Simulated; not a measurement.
# All-electron card of ZrH₂

```
Zr H
1.0
    -1.76368    1.76368    2.20739
     1.76368   -1.76368    2.20739
     1.76368    1.76368   -2.20739
Zr H
1 2
Direct
  0.00000 0.00000 0.00000
  0.75000 0.25000 0.50000
  0.25000 0.75000 0.50000
```

Atoms are numbered in the order listed.

The conventional cell has a = 3.527 Å, b = 3.527 Å, c = 4.415 Å, α = 90.00°, β = 90.00°, γ = 90.00°. Zr (atom 1) is surrounded by 8 H at 2.08 Å. Around H (atom 2) lie 4 Zr at 2.08 Å and 2 H at 2.21 Å.

Structure from Materials Project entry mp-24286 (possibly hypothetical), not relaxed further.

All numbers are computed: DFT, r2SCAN, all-electron LAPW, scalar-relativistic; DFT, r2SCAN, PAW with the program's default frozen-core files, scalar-relativistic.

For LAPW: a Γ-centred 16×16×16 k mesh, Fermi–Dirac smearing of 0.08 eV, basis error target 1 meV/atom, no spin polarisation. PAW takes a cutoff of 500 eV at this cell (files made with PBE, cores remade for this functional). The runs share mesh, smearing and spin set-up. Values come from LAPW unless marked.

```yaml
Pressure_at_this_cell: -0.1 kbar
Volume_per_atom: 61.8 bohr³
```

(1) Bader charges (from the PAW run): what does the calculation give?

(2) Give the computed value. Band gap.

(3) Stress xx, yy, zz (compression positive): what does the calculation give?

(4) Predict this quantity. Löwdin charges (with 0.06 e of the cell spilling out of the atomic basis, so their sizes and signs hang on that basis).

(5) Give the computed value. Density of states at the Fermi level (0.2 eV bin).

## Answers

(1) Zr1 +1.59, H2 -0.80 e.

(2) none: bands cross the Fermi level, a metal.

(3) -0.19, -0.19, 0.37 GPa.

(4) Zr1 0.44, H2 -0.19 e.

(5) 0.48 states/eV per cell.

Time and hardware: of two timed runs behind this (inputs of 3 atoms), the shorter needed 33 s of wall time and the longer 60 s, on one thread of Arm Neoverse V2. Launch command: `dft run input.yaml --threads 1 --pin off --max-ram 4096MiB --backend cpu --events-out ev --progress --plain --runs-dir out`. The hosts were shared, so the times are rough. The program was a development build.
